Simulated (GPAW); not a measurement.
# TiAu (Pm-3m) in GPAW: notebook

One crystal, TiAu, is run at these levels: PBE; tasks: optical spectrum, energy-loss spectrum.

Everything below comes from runs of GPAW 26.7.0. Logs are shortened: lines on timing, memory, paths and dates and some standing lists are left out, and cuts for length are marked. The log counts tension as positive stress, the text compression.

## Step 1: The structure

The structure is cubic, space group Pm-3m (No. 221). Conventional cell: a = 3.297 Å, b = 3.297 Å, c = 3.297 Å, α = 90.00°, β = 90.00°, γ = 90.00°. Au (site symmetry m-3m) is surrounded by 8 Ti at 2.86 Å. Ti (site symmetry m-3m) is surrounded by 8 Au at 2.86 Å.

Measurements of this composition are mostly on another form, of space group No. 51.

## Step 2: Optical spectrum, PBE

Input file run.py:

```python
from ase import Atoms
from ase.dft.bandgap import bandgap
from ase.io import write
from gpaw import GPAW, PW
from gpaw.response.df import DielectricFunction

atoms = Atoms(['Au', 'Ti'],
              cell=[[3.2968207, 0.0, 0.0],
                    [0.0, 3.2968207, 0.0],
                    [0.0, 0.0, 3.2968207]],
              scaled_positions=[[0.0, 0.0, 0.0],
                                [0.5, 0.5, 0.5]],
              pbc=True)

calc = GPAW(mode=PW(500),
            xc='PBE',
            kpts={'size': (7, 7, 7), 'gamma': True},
            occupations={'name': 'fermi-dirac', 'width': 0.05},
            nbands=24,
            convergence={'density': 1e-06},
            maxiter=150,
            txt='gpaw.txt')
atoms.calc = calc
energy = atoms.get_potential_energy()
calc.write('gs.gpw')
write('result.traj', atoms)
print(f'Energy: {energy:.6f} eV')
print('Fermi level:', round(calc.get_fermi_level(), 4), 'eV')
print(f'Gap: {bandgap(calc)[0]:.4f} eV, direct: {bandgap(calc, direct=True)[0]:.4f} eV')

dense = calc.fixed_density(kpts={'size': (21, 21, 21), 'gamma': True},
                           nbands=38, convergence={'bands': 32, 'eigenstates': 1e-7},
                           update_fermi_level=True, txt='dense.txt')
dense.write('dense.gpw', mode='all')

df = DielectricFunction('dense.gpw', frequencies={'type': 'nonlinear', 'domega0': 0.05, 'omega2': 10},
                        eta=0.1, ecut=50, nbands=32, rate='eta', txt='df.txt')
for direction in ['x']:
    df.get_dielectric_function(xc='RPA', direction=direction, filename=f'df_{direction}.csv')
```

Potentials or basis: GPAW PAW data sets (gpaw-data 1.2.1), pw.

Started as:

```
OMP_NUM_THREADS=1 python run.py
```

gpaw.txt:

```text
__  _  _
 | _ |_)|_||  |
 |__||  | ||/\| - 26.7.0

Input parameters:
  mode=PW(ecut=500.0),
  convergence={'density': 1e-06},
  kpts=MonkhorstPack(size=(7, 7, 7), gamma=True),
  maxiter=150,
  nbands=24,
  occupations=Occupations(name='fermi-dirac', width=0.05),
  xc=XC(name='PBE')

Diagonalizing LCAO Hamiltonian
Converting LCAO to pw mode
   .-------.
  /|       |
 * |       |
 | |  Ti   |
 | .-------.
 |/       /
 Au------*

Atoms  # Å, Bohr magnetons
|   | symbol |        x |        y |        z |    initial magnetic moments |
|---|--------|----------|----------|----------|-----------------------------|
| 0 |     Au | 0.000000 | 0.000000 | 0.000000 | ( 0.0000,  0.0000,  0.0000) |
| 1 |     Ti | 1.648410 | 1.648410 | 1.648410 | ( 0.0000,  0.0000,  0.0000) |

Unit cell  # Å
| periodic |        x |        y |        z |  lengths |    angles |
|----------|----------|----------|----------|----------|-----------|
|      yes | 3.296821 | 0.000000 | 0.000000 | 3.296821 | 90.000000 |
|      yes | 0.000000 | 3.296821 | 0.000000 | 3.296821 | 90.000000 |
|      yes | 0.000000 | 0.000000 | 3.296821 | 3.296821 | 90.000000 |

Number of symmetries: 48
Symmetry operations  # r_c * U_cc + t_c -> r_c
|    | kind |            matrix            |
|----|------|------------------------------|
|  0 |  E   |  1, 0, 0,  0, 1, 0,  0, 0, 1 |
|  1 |  σ   |  1, 0, 0,  0, 1, 0,  0, 0,-1 |
|  2 |  σ   |  1, 0, 0,  0, 0, 1,  0, 1, 0 |
|  3 |  C4  |  1, 0, 0,  0, 0, 1,  0,-1, 0 |
|  4 |  C4  |  1, 0, 0,  0, 0,-1,  0, 1, 0 |
|  5 |  σ   |  1, 0, 0,  0, 0,-1,  0,-1, 0 |
|  6 |  σ   |  1, 0, 0,  0,-1, 0,  0, 0, 1 |
|  7 |  C2  |  1, 0, 0,  0,-1, 0,  0, 0,-1 |
|  8 |  σ   |  0, 1, 0,  1, 0, 0,  0, 0, 1 |
|  9 |  C2  |  0, 1, 0,  1, 0, 0,  0, 0,-1 |
| 10 |  C3  |  0, 1, 0,  0, 0, 1,  1, 0, 0 |
| 11 |  S6  |  0, 1, 0,  0, 0, 1, -1, 0, 0 |
| 12 |  S6  |  0, 1, 0,  0, 0,-1,  1, 0, 0 |
| 13 |  C3  |  0, 1, 0,  0, 0,-1, -1, 0, 0 |
| 14 |  C4  |  0, 1, 0, -1, 0, 0,  0, 0, 1 |
| 15 |  S4  |  0, 1, 0, -1, 0, 0,  0, 0,-1 |
| 16 |  C3  |  0, 0, 1,  1, 0, 0,  0, 1, 0 |
| 17 |  S6  |  0, 0, 1,  1, 0, 0,  0,-1, 0 |
| 18 |  σ   |  0, 0, 1,  0, 1, 0,  1, 0, 0 |
| 19 |  C4  |  0, 0, 1,  0, 1, 0, -1, 0, 0 |
| 20 |  C2  |  0, 0, 1,  0,-1, 0,  1, 0, 0 |
| 21 |  S4  |  0, 0, 1,  0,-1, 0, -1, 0, 0 |
| 22 |  S6  |  0, 0, 1, -1, 0, 0,  0, 1, 0 |
| 23 |  C3  |  0, 0, 1, -1, 0, 0,  0,-1, 0 |
| 24 |  S6  |  0, 0,-1,  1, 0, 0,  0, 1, 0 |
| 25 |  C3  |  0, 0,-1,  1, 0, 0,  0,-1, 0 |
| 26 |  C4  |  0, 0,-1,  0, 1, 0,  1, 0, 0 |
| 27 |  σ   |  0, 0,-1,  0, 1, 0, -1, 0, 0 |
| 28 |  S4  |  0, 0,-1,  0,-1, 0,  1, 0, 0 |
| 29 |  C2  |  0, 0,-1,  0,-1, 0, -1, 0, 0 |
| 30 |  C3  |  0, 0,-1, -1, 0, 0,  0, 1, 0 |
| 31 |  S6  |  0, 0,-1, -1, 0, 0,  0,-1, 0 |
| 32 |  C4  |  0,-1, 0,  1, 0, 0,  0, 0, 1 |
| 33 |  S4  |  0,-1, 0,  1, 0, 0,  0, 0,-1 |
| 34 |  S6  |  0,-1, 0,  0, 0, 1,  1, 0, 0 |
| 35 |  C3  |  0,-1, 0,  0, 0, 1, -1, 0, 0 |
| 36 |  C3  |  0,-1, 0,  0, 0,-1,  1, 0, 0 |
| 37 |  S6  |  0,-1, 0,  0, 0,-1, -1, 0, 0 |
| 38 |  σ   |  0,-1, 0, -1, 0, 0,  0, 0, 1 |
| 39 |  C2  |  0,-1, 0, -1, 0, 0,  0, 0,-1 |
| 40 |  σ   | -1, 0, 0,  0, 1, 0,  0, 0, 1 |
| 41 |  C2  | -1, 0, 0,  0, 1, 0,  0, 0,-1 |
| 42 |  C2  | -1, 0, 0,  0, 0, 1,  0, 1, 0 |
| 43 |  S4  | -1, 0, 0,  0, 0, 1,  0,-1, 0 |
| 44 |  S4  | -1, 0, 0,  0, 0,-1,  0, 1, 0 |
| 45 |  C2  | -1, 0, 0,  0, 0,-1,  0,-1, 0 |
| 46 |  C2  | -1, 0, 0,  0,-1, 0,  0, 0, 1 |
| 47 |  i   | -1, 0, 0,  0,-1, 0,  0, 0,-1 |

BZ-sampling:
  Number of BZ points: 343
  Number of IBZ points: 20

  Monkhorst-Pack size: [7, 7, 7]
  Monkhorst-Pack shift: [0, 0, 0]

K-points  # in reciprocal-cell coordinates
|     |                                coordinates |     weight |
|-----|--------------------------------------------|------------|
|   0 | (  0.00000000,   0.00000000,   0.00000000) | 0.00291545 |
|   1 | (  0.14285714,   0.00000000,   0.00000000) | 0.01749271 |
|   2 | (  0.14285714,   0.14285714,   0.00000000) | 0.03498542 |
|   3 | (  0.14285714,   0.14285714,   0.14285714) | 0.02332362 |
|   4 | (  0.28571429,   0.00000000,   0.00000000) | 0.01749271 |
|   5 | (  0.28571429,   0.14285714,   0.00000000) | 0.06997085 |
|   6 | (  0.28571429,   0.14285714,   0.14285714) | 0.06997085 |
|   7 | (  0.28571429,   0.28571429,   0.00000000) | 0.03498542 |
|   8 | (  0.28571429,   0.28571429,   0.14285714) | 0.06997085 |
|   9 | (  0.28571429,   0.28571429,   0.28571429) | 0.02332362 |
| ... |                                            |            |
|  19 | (  0.42857143,   0.42857143,   0.42857143) | 0.02332362 |

Plane wave coefficients: 928
Cutoff: 500.0 eV

Spin-components: 1 (collinear spins)
Bands:           24
Projectors:      12
Spin-degeneracy: 2
Datatype:        complex128

Parallelization:
  kpt:    1
  domain: 1
  band:   1

Density:
  Valence electrons: 23.0
  Components: 1
  Grid points: [18 18 18]
  Charge: 0.0  # |e|

Potential:
  Grid points: [18 18 18]

species:
  Au:
    name:    Gold
    Z:       79.0
    valence: 11
    core:    68
    charge:  0.0  # [|e|]
    compensation charges:
      type: gauss
      rc: 0.42  # [Å]
      lmax: 2
    cutoffs:
      filter: 2.33  # [Å]
      core: 2.81  # [Å]
    projectors
    | kind |    occ | energy [eV] | rcut [Å] |
    |------|--------|-------------|----------|
    |   6s |  1.000 |      -5.728 |    1.323 |
    |   6p |  0.000 |      -0.775 |    1.323 |
    |   5d | 10.000 |      -6.891 |    1.323 |
    |    s |        |      21.484 |    1.323 |
    |    p |        |      26.436 |    1.323 |
    |    d |        |      20.321 |    1.323 |

    Using partial waves for Au as LCAO basis

  Ti:
    name:    Titanium
    Z:       22.0
    valence: 12
    core:    10
    charge:  0.0  # [|e|]
    compensation charges:
      type: gauss
      rc: 0.38  # [Å]
      lmax: 2
    cutoffs:
      filter: 2.23  # [Å]
      core: 1.02  # [Å]
    projectors
    | kind |    occ | energy [eV] | rcut [Å] |
    |------|--------|-------------|----------|
    |   3s |  2.000 |     -62.623 |    1.270 |
    |   4s |  2.000 |      -4.466 |    1.270 |
    |   3p |  6.000 |     -38.862 |    1.058 |
    |   4p |  0.000 |      -1.466 |    1.058 |
    |   3d |  2.000 |      -4.258 |    1.058 |
    |    d |        |      22.953 |    1.058 |

    Using partial waves for Ti as LCAO basis

Reference energy: -539822.285391  # eV

eigensolver:
  PPCG
  Converge bands: occupied
  niter=2

density mixing:
  MSR1-Mixer
  Pratt-step length: 0.05
  Maximum mixing coefficient: 0.75
  Old densities: 10
  SVD Regularization: 0.005
  Good broyden scale: 1.0
  Trust region scale: 1.0
  Backstep threshold: 4.0
  History deletion threshold: 6.0
  Fourier metric: weight=20.0, sigma=0.015

occupation numbers:
  Fermi-Dirac:
    width: 0.0500  # eV

poisson solver:
  ecut: 4000.0  # eV

xc functional:
  name: PBE with 2 nearest neighbor stencil

convergence criteria:
- Maximum integral of absolute [dens]ity change: 1e-06 electrons / valence electron
- Maximum [total energy] change in last 3 cyles: 0.0005 eV / valence electron
- Maximum integral of absolute [eigenst]ate change: 4e-08 eV^2 / valence electron
maximum number of iterations: 150

SCF iterations
|iter     | |      energy | eigst |  dens |
|---------|-|-------------|-------|-------|
|iter:   1| |  -11.920618 | -0.21 |       |
|iter:   2| |  -11.421925 | -2.47 | -1.01 |
|iter:   3| |  -10.553801 | -1.77 | -1.09 |
|iter:   4| |  -10.435735 | -2.53 | -1.51 |
|iter:   5| |  -10.427029 | -3.65 | -2.01 |
|iter:   6| |  -10.425352c| -4.21 | -2.36 |
|iter:   7| |  -10.425352c| -4.82 | -2.88 |
|iter:   8| |  -10.425351c| -6.25 | -3.61 |
|iter:   9| |  -10.425350c| -6.94 | -4.10 |
|iter:  10| |  -10.425349c| -8.35c| -4.80 |
|iter:  11| |  -10.425349c| -8.92c| -5.28 |
|iter:  12| |  -10.425349c| -9.68c| -6.45c|

Converged in 12 steps
Energy contributions relative to reference atoms: (reference = -539822.285391)

Energy contributions:
  Kinetic:         -13.559851
  Coulomb:           9.666871
  Zero:              0.181606
  External:          0.000000
  Xc:               -6.697860
  Entropy:          -0.032227
  Spinorbit:         0.000000
  ----------------------------
  Free energy:     -10.441463
  Extrapolated:    -10.425349

dipole moment: (-11.543331, -11.543331, -11.543331)  # |e|*Ang

Fermi level: 9.100
Eigenvalues  # (at kpt = [0.000, 0.000, 0.000])
| band index |      eig [eV] | occ [0-2] |
|------------|---------------|-----------|
|          0 |       -48.436 |     2.000 |
|        ... |               |           |
|          2 |       -24.622 |     2.000 |
|          3 |       -24.622 |     2.000 |
|          4 |         0.747 |     2.000 |
|          5 |         3.147 |     2.000 |
|          6 |         3.147 |     2.000 |
|          7 |         4.886 |     2.000 |
[... 8 lines left out ...]
|         16 |        15.740 |     0.000 |
|         17 |        15.740 |     0.000 |
|        ... |               |           |
|         23 |        26.070 |     0.000 |

No gap
No difference between direct/indirect transitions
# Writing to gs.gpw (mode='')
```

Wall time 3.1 min (1 thread of Arm Neoverse V2, shared host); peak memory 0.54 GiB.

Results:

- Free energy: -10.4415 eV
- Band gap on the k mesh: none (metal or under the smearing width)

Dielectric function (mean over the directions given):
```csv
energy (eV),real part,imaginary part
0.25,-129.21,246.57
0.88,-24.27,32.40
1.54,-2.53,14.13
2.18,-0.37,12.16
2.79,-0.40,8.31
3.43,3.32,6.96
4.16,5.27,9.12
4.79,4.25,12.08
5.38,-2.29,15.72
6.07,-5.84,7.97
6.63,-5.14,4.48
7.29,-3.14,3.43
8.07,-2.26,2.45
8.71,-2.31,2.37
9.27,-1.51,1.45
9.96,-1.06,1.17
10.57,-0.77,1.40
11.20,-0.51,1.10
11.96,-0.33,0.87
12.53,-0.20,1.08
13.24,0.03,0.99
13.85,0.04,0.93
14.48,0.05,1.05
15.13,0.12,0.92
15.94,0.14,0.78
16.64,0.20,0.70
17.36,0.39,0.75
18.12,0.36,0.78
18.90,0.29,0.75
19.87,0.36,0.62
```

Caveat: the intraband term hangs on this k mesh; the long-wavelength limit can be off by several per cent where d states take part; independent-particle spectra lack excitons. Spin-orbit coupling is left out, which matters for the levels of Au.

[end of part 1 of 3]
